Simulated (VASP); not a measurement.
# AlP (P6_3mc) in VASP: equation of state, part 2 of 2

VASP 6.6.1.

## Step 3: Equation of state, PBE, 19.67 Å³/atom (volume scaled by 0.96)

The input, INCAR:

```
ALGO = Normal ; EDIFF = 1E-7
ENCUT = 520 ; GGA = PE
ISIF = 2 ; ISMEAR = -1
LASPH = T ; LCHARG = F
LREAL = F ; LWAVE = F
NBANDS = 16 ; NELM = 60
PREC = Accurate ; SIGMA = 0.05
```

The input, KPOINTS:

```
k-points
0
Gamma
  8 8 4
```

The input, POSCAR:

```
AlP
1.0
    3.8112671612      0.0000000000      0.0000000000
   -1.9056335806      3.3006541822      0.0000000000
    0.0000000000      0.0000000000      6.2557374661
P Al
2 2
Direct
    0.6666666667      0.3333333333      0.8749310000
    0.3333333333      0.6666666667      0.3749310000
    0.6666666667      0.3333333333      0.5000690000
    0.3333333333      0.6666666667      0.0000690000
```

Potentials or basis: VASP PAW PBE potentials, release 64 (P, Al).

Command:

```sh
cat potpaw_PBE.64/P/POTCAR potpaw_PBE.64/Al/POTCAR > POTCAR
mpirun -np 1 vasp_std > vasp.out
```

OUTCAR:

```text
EDIFF = 1E-7
   ENCUT = 520
   GGA = PE
   ISIF = 2
   ISMEAR = -1
   LASPH = T
   LREAL = F
   NELM = 60
   PREC = Accurate

 Found     30 irreducible k-points:

 Following reciprocal coordinates:
            Coordinates               Weight
  0.000000  0.000000  0.000000      1.000000
  0.125000  0.000000  0.000000      6.000000
  0.250000  0.000000  0.000000      6.000000
  0.375000  0.000000  0.000000      6.000000
  0.500000  0.000000  0.000000      3.000000
  0.125000  0.125000  0.000000      6.000000
   k-points           NKPTS =     30   k-points in BZ     NKDIM =     30   number of bands    NBANDS=     16
   number of dos      NEDOS =    301   number of ions     NIONS =      4
   total plane-waves  NPLWV =  37632
   dimension x,y,z NGX =    28 NGY =   28 NGZ =   48
   dimension x,y,z NGXF=    56 NGYF=   56 NGZF=   96
   ions per type =               2   2
   NGX,Y,Z   is equivalent  to a cutoff of  12.21, 12.21, 12.76 a.u.
   NGXF,Y,Z  is equivalent  to a cutoff of  24.43, 24.43, 25.51 a.u.
 SYSTEM =  unknown system
   PREC   = accura    normal or accurate (medium, high low for compatibility)
   ISTART =      0    job   : 0-new  1-cont  2-samecut
[... 59 lines left out ...]
 fundamental gap:      1.9003830953
 Fermi energy:         5.9294467247

 k-point     1 :       0.0000    0.0000    0.0000
  band No.  band energies     occupation
      1      -6.8214      2.00000
      2      -5.0539      2.00000
      3      -0.8017      2.00000
      4       4.0375      2.00000
      5       4.0375      2.00000
      6       4.8818      2.00000
[... 91 lines left out ...]
      3      -0.4071      2.00000
      4       2.0132      2.00000
      5       2.7371      2.00000
      6       3.4253      2.00000
[... 8 lines left out ...]
     15      11.0475      0.00000
     16      11.9090      0.00000

 [... further k-points ...]

------------------------ aborting loop because EDIFF is reached ----------------------------------------

  FORCE on cell =-STRESS in cart. coord.  units (eV):
  Direction    XX          YY          ZZ          XY          YZ          ZX
  --------------------------------------------------------------------------------------
  -------------------------------------------------------------------------------------
  Total        2.6821889      2.6821889      2.6953300      0.0000000      0.0000000      0.0000000
  in kB       54.6074654     54.6074654     54.8750078      0.0000000      0.0000000      0.0000000
  external PRESSURE =      54.6966462 kB  Pullay stress =       0.0000000 kB

 VOLUME and BASIS-vectors are now :
 -----------------------------------------------------------------------------
  energy-cutoff  :      520.00
  volume of cell :       78.70
      direct lattice vectors                 reciprocal lattice vectors
     3.811267161  0.000000000  0.000000000     0.262379927  0.151485122  0.000000000
    -1.905633581  3.300654182  0.000000000     0.000000000  0.302970243  0.000000000
     0.000000000  0.000000000  6.255737466     0.000000000  0.000000000  0.159853256

 POSITION                                       TOTAL-FORCE (eV/Angst)
 -----------------------------------------------------------------------------------
      1.90563      1.10022      5.47334         0.000000      0.000000     -0.008334
     -0.00000      2.20044      2.34547        -0.000000      0.000000     -0.008334
      1.90563      1.10022      3.12830         0.000000      0.000000      0.008334
     -0.00000      2.20044      0.00043        -0.000000      0.000000      0.008334
 -----------------------------------------------------------------------------------
    total drift:                               -0.000000     -0.000000      0.000499

  FREE ENERGIE OF THE ION-ELECTRON SYSTEM (eV)
  ---------------------------------------------------
  free  energy   TOTEN  =       -20.6614593483 eV

  energy  without entropy=      -20.6614593480  energy(sigma->0) =      -20.66145935
```

stdout:

```text
POSCAR found type information on POSCAR P Al
 POSCAR found :  2 types and       4 ions
 scaLAPACK will be used
 LDA part: xc-table for (Slater+PW92), standard interpolation
 POSCAR, INCAR and KPOINTS ok, starting setup
 FFT: planning ... GRIDC
 FFT: planning ... GRID_SOFT
 FFT: planning ... GRID
 WAVECAR not read
 entering main loop
```

Wall time 20 s (1 thread of AMD EPYC 9R45 (Zen 5), shared host); peak memory 0.16 GiB.

What came out:

```yaml
Free_energy: -20.6615 eV
Pressure: 5.5 GPa
Largest_force: 0.008 eV/Å
Band_gap_on_the_k_mesh: 1.90 eV, indirect (least direct gap 2.54 eV)
```

## Step 4: Equation of state, PBE, 20.08 Å³/atom (volume scaled by 0.98)

The input, INCAR:

```
SYSTEM = AlP
ALGO = Normal ; EDIFF = 1E-7
ENCUT = 520 ; GGA = PE
ISIF = 2 ; ISMEAR = -1
LASPH = .TRUE. ; LCHARG = .FALSE.
LREAL = .FALSE. ; LWAVE = .FALSE.
NBANDS = 16 ; NELM = 80
PREC = Accurate ; SIGMA = 0.05
```

The input, KPOINTS:

```
k-points
0
G
  8 8 4
  0 0 0
```

The input, POSCAR:

```
AlP
1.0
    3.8375525929      0.0000000000      0.0000000000
   -1.9187762965      3.3234180339      0.0000000000
    0.0000000000      0.0000000000      6.2988818465
P Al
2 2
Direct
    0.6666666667      0.3333333333      0.8749310000
    0.3333333333      0.6666666667      0.3749310000
    0.6666666667      0.3333333333      0.5000690000
    0.3333333333      0.6666666667      0.0000690000
```

Command:

```sh
cat potpaw_PBE.64/P/POTCAR potpaw_PBE.64/Al/POTCAR > POTCAR
mpirun -np 1 vasp_std > vasp.out
```

Run time: 22 s. Hardware: 1 thread of AMD EPYC 9R45 (Zen 5), shared host; peak memory 0.17 GiB.

It converged, with:

- Free energy: -20.7068 eV
- Pressure: 3.4 GPa
- Largest force: 0.004 eV/Å
- Band gap on the k mesh: 1.92 eV, indirect (least direct gap 2.47 eV)

## Step 5: Equation of state, PBE, 20.90 Å³/atom (volume scaled by 1.02)

The input, INCAR:

```
SYSTEM = AlP
ALGO     = Normal         ! electronic algorithm
EDIFF    = 1E-7           ! SCF threshold, eV
ENCUT    = 520            ! plane-wave cutoff, eV
GGA      = PE             ! functional
ISIF     = 2              ! what is computed and relaxed
ISMEAR   = -1             ! smearing method
LASPH    = .True.         ! aspherical terms in the spheres
LCHARG   = .False.        ! write CHGCAR
LREAL    = .False.        ! projectors in reciprocal space
LWAVE    = .False.        ! write WAVECAR
NBANDS   = 16             ! bands
NELM     = 60             ! most SCF steps
PREC     = Accurate       ! precision mode
SIGMA    = 0.05           ! smearing width, eV
```

The input, KPOINTS:

```
k-points
0
Gamma
  8 8 4
  0 0 0
```

The input, POSCAR:

```
AlP
1.0
    3.8890695133      0.0000000000      0.0000000000
   -1.9445347567      3.3680329956      0.0000000000
    0.0000000000      0.0000000000      6.3834406862
P Al
2 2
Direct
    0.6666666667      0.3333333333      0.8749310000
    0.3333333333      0.6666666667      0.3749310000
    0.6666666667      0.3333333333      0.5000690000
    0.3333333333      0.6666666667      0.0000690000
```

Command:

```sh
cat potpaw_PBE.64/P/POTCAR potpaw_PBE.64/Al/POTCAR > POTCAR
mpirun -np 1 vasp_std > vasp.out
```

Run time: 23 s. Hardware: 1 thread of AMD EPYC 9R45 (Zen 5), shared host; peak memory 0.17 GiB.

The run converged. Its results:

```
Free energy            : -20.7390 eV
Pressure               : -0.2 GPa
Band gap on the k mesh : 1.96 eV, indirect (least direct gap 2.35 eV)
```

## Step 6: Equation of state, PBE, 21.31 Å³/atom (volume scaled by 1.04)

The input, INCAR:

```
PREC     = Accurate       # precision mode
ENCUT    = 520            # plane-wave cutoff, eV
EDIFF    = 1E-7           # SCF threshold, eV
ISMEAR   = -1             # smearing method
SIGMA    = 0.05           # smearing width, eV
LREAL    = False          # projectors in reciprocal space
LASPH    = True           # aspherical terms in the spheres
NELM     = 60             # most SCF steps
ALGO     = Normal         # electronic algorithm
ISIF     = 2              # what is computed and relaxed
LWAVE    = False          # write WAVECAR
LCHARG   = False          # write CHGCAR
GGA      = PE             # functional
NBANDS   = 16             # bands
```

The input, KPOINTS:

```
regular mesh
0
Gamma
  8 8 4
```

The input, POSCAR:

```
AlP
1.0
    3.9143239191      0.0000000000      0.0000000000
   -1.9571619596      3.3899039526      0.0000000000
    0.0000000000      0.0000000000      6.4248927612
P Al
2 2
Direct
    0.6666666667      0.3333333333      0.8749310000
    0.3333333333      0.6666666667      0.3749310000
    0.6666666667      0.3333333333      0.5000690000
    0.3333333333      0.6666666667      0.0000690000
```

Potentials or basis: VASP PAW PBE potentials, release 64 (P, Al).

Command:

```sh
cat potpaw_PBE.64/P/POTCAR potpaw_PBE.64/Al/POTCAR > POTCAR
mpirun -np 1 vasp_std > vasp.out
```

Run time: 23 s. Hardware: 1 thread of AMD EPYC 9R45 (Zen 5), shared host; peak memory 0.17 GiB.

Results (log left out):

- Free energy: -20.7294 eV
- Pressure: -1.7 GPa
- Largest force: 0.006 eV/Å
- Band gap on the k mesh: 1.98 eV, indirect (least direct gap 2.28 eV)

## Step 7: Equation of state, PBE, 21.72 Å³/atom (volume scaled by 1.06)

The input, INCAR:

```
SYSTEM = AlP
PREC = Accurate
ENCUT = 520
EDIFF = 1E-7
ISMEAR = -1
SIGMA = 0.05
LREAL = .FALSE.
LASPH = .TRUE.
NELM = 80
ALGO = Normal
ISIF = 2
LWAVE = .FALSE.
LCHARG = .FALSE.
GGA = PE
NBANDS = 16
```

The input, KPOINTS:

```
regular mesh
0
G
  8 8 4
  0 0 0
```

The input, POSCAR:

```
AlP
1.0
    3.9392565908      0.0000000000      0.0000000000
   -1.9696282954      3.4114962797      0.0000000000
    0.0000000000      0.0000000000      6.4658167484
P Al
2 2
Direct
    0.6666666667      0.3333333333      0.8749310000
    0.3333333333      0.6666666667      0.3749310000
    0.6666666667      0.3333333333      0.5000690000
    0.3333333333      0.6666666667      0.0000690000
```

Command:

```sh
cat potpaw_PBE.64/P/POTCAR potpaw_PBE.64/Al/POTCAR > POTCAR
mpirun -np 1 vasp_std > vasp.out
```

It took 23 s on 1 thread of AMD EPYC 9R45 (Zen 5), shared host; peak memory 0.17 GiB.

Results (log left out):

* Free energy: -20.7051 eV
* Pressure: -3.1 GPa
* Largest force: 0.009 eV/Å
* Band gap on the k mesh: 1.99 eV, indirect (least direct gap 2.22 eV)

## Step 8: Equation of state, PBE

Potentials or basis: VASP PAW PBE potentials, release 64 (P, Al).

No new run: the results of the series are fitted here.

Results:

```
Equilibrium volume                        : 20.86 Å³/atom
Bulk modulus at fixed shape and positions : 83 GPa
Pressure derivative of the bulk modulus   : 4.1
```

Energy against volume, from the lowest point:
```csv
volume (Å³/atom),energy (meV/atom)
19.264,36.30
19.674,19.37
20.084,8.03
20.494,1.74
20.903,0.00
21.313,2.38
21.723,8.47
```

Caveat: the cell was scaled at fixed shape and fractional positions, which overstates the stiffness of a crystal with free parameters, most of all of layers and chains.
